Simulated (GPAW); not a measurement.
Runs of GPAW 26.7.0 on CuPt. Symmetry: R-3m, No. 166, trigonal system. The conventional cell has a = 2.725 Å, b = 2.725 Å, c = 12.733 Å, α = 90.00°, β = 90.00°, γ = 120.00°. Pt (site symmetry -3m) is surrounded by 6 Cu at 2.64 Å and 6 Pt at 2.72 Å. Cu (site symmetry -3m) has 6 Pt at 2.64 Å and 6 Cu at 2.72 Å as nearest neighbours. The cell comes from a database or a generator and needn't be the stable form of this composition.

```csv
task,level,potentials or basis,k mesh,smearing,band path,band points,ranks,eigensolver,mesh quality,gap on the mesh (eV),pressure (GPa)
single point,LDA,"the program's PAW data sets (release 1.2.1) made for this functional, pw",11 × 11 × 11,gaussian 0.05 eV,-,-,-,-,not flagged,none,-9.5
band structure,LDA,"the program's PAW data sets (release 1.2.1) made for this functional, pw",6 × 6 × 6,fermi-dirac 0.05 eV,"GLB1,BZGX,QFP1Z,LP",100,-,-,coarse,-,(b)
single point,PBEsol,"PAW data sets generated in the run's folder for this functional, pw",11 × 11 × 11,fermi-dirac 0.05 eV,-,-,-,-,not flagged,none,-3.1
band structure,SCAN,"GPAW PAW data sets (gpaw-data 1.2.1), pw",6 × 6 × 6,fermi-dirac 0.05 eV,"GLB1,BZGX,QFP1Z,LP",100,-,-,coarse,-,-5.6
band structure,r2SCAN,"GPAW PAW data sets (gpaw-data 1.2.1), pw",6 × 6 × 6,fermi-dirac 0.05 eV,"GLB1,BZGX,QFP1Z,LP",100,-,-,coarse,-,0.9
band structure,PBEsol,"PAW data sets generated in the run's folder for this functional, pw",8 × 8 × 8,fermi-dirac 0.05 eV,"GLB1,BZGX,QFP1Z,LP",100,-,-,not flagged,-,(a)
band structure,TPSS,"GPAW PAW data sets (gpaw-data 1.2.1), pw",6 × 6 × 6,fermi-dirac 0.05 eV,"GLB1,BZGX,QFP1Z,LP",100,-,davidson,coarse,-,-0.8
```

Alike in all rows: no spin polarisation; cell as given; cutoff (eV) 600.

**Question.** Estimate the missing entries.

**Answer.** (a) -2.8; (b) -9.9.

Caveats: some runs use coarse meshes; with these Cu and Au data sets, volumes or pressures lay over 1.5 % or 2 GPa off other programs in two to four cells of ten; the PAW data sets were made with another functional, which shifts forces and pressure a little (some runs).

A k mesh can miss the band edges, and the runs leave out spin-orbit coupling on Pt.

A gap of «none» marks a metal or a gap under the smearing width.

Not every run made on this cell is shown here.

Wall times with 2 atoms in the input: LDA band structure, 77 s; LDA single point, 2.1 min; PBEsol band structure, 2.6 min; PBEsol single point, 3.4 min; SCAN band structure, 4.5 min; r2SCAN band structure, 4.5 min; TPSS band structure, 4.8 min. They ran on one thread of Arm Neoverse V1 or Arm Neoverse V2. This isn't a like-for-like benchmark. The hosts were shared, so the times are rough.
